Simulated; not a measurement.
Crystal: SmC2.

```
Sm C
1.0
    -1.88658    1.88658    3.18045
     1.88658   -1.88658    3.18045
     1.88658    1.88658   -3.18045
Sm C
1 2
Direct
  0.00000 0.00000 0.00000
  0.39847 0.39847 0.00000
  0.60153 0.60153 0.00000
```

The cell comes from a database or a generator and needn't be the stable form of this composition.

Alike in all runs: program unnamed; functional PBEsol; potentials or basis built-in PAW; cutoff 420 eV (not typed: the program's choice for these potentials); k mesh 10 × 10 × 10; occupations fermi-dirac, width 0.05 eV.

The same cell was started in several ways:

| start | free energy over the lowest (meV/atom) | net moment (μB) | site or absolute moments (μB) | gap |
| --- | --- | --- | --- | --- |
| no spin polarisation | 1425.5 | - | - | none (metal or under the smearing width) |
| collinear spin, ferromagnetic start of up to 5 μB | 0.0 | 5.60 | Sm +5.29; C -0.01 | none (metal or under the smearing width) |
| collinear spin, random start of up to 5.1 μB | 0.0 | -5.60 | Sm -5.29; C +0.01 | none (metal or under the smearing width) |
| collinear spin, ferromagnetic start of up to 6.5 μB | 0.0 | 5.60 | Sm +5.29; C -0.01 | none (metal or under the smearing width) |

Allowing spin polarisation gains 1426 meV/atom. A still lower state may exist.

Caveats: without U or exact exchange the f levels are misplaced, which can close gaps and shift moments and volumes; the magnetic or orbital state may not be the lowest (some runs); spin-orbit coupling is left out, which moves the levels of the heavy elements (some runs).

Timing: 4 timed runs behind this (PBEsol single point; inputs of 3 atoms) needed 3.8 to 88 s of wall time each, on 2 threads of AMD EPYC 7R43 (Zen 3). Launch command: `dft run input.yaml --threads 2 --pin off --max-ram 5632MiB --backend cpu --events-out ev --progress --plain --runs-dir out`. The hosts were shared, and the program was a development build.
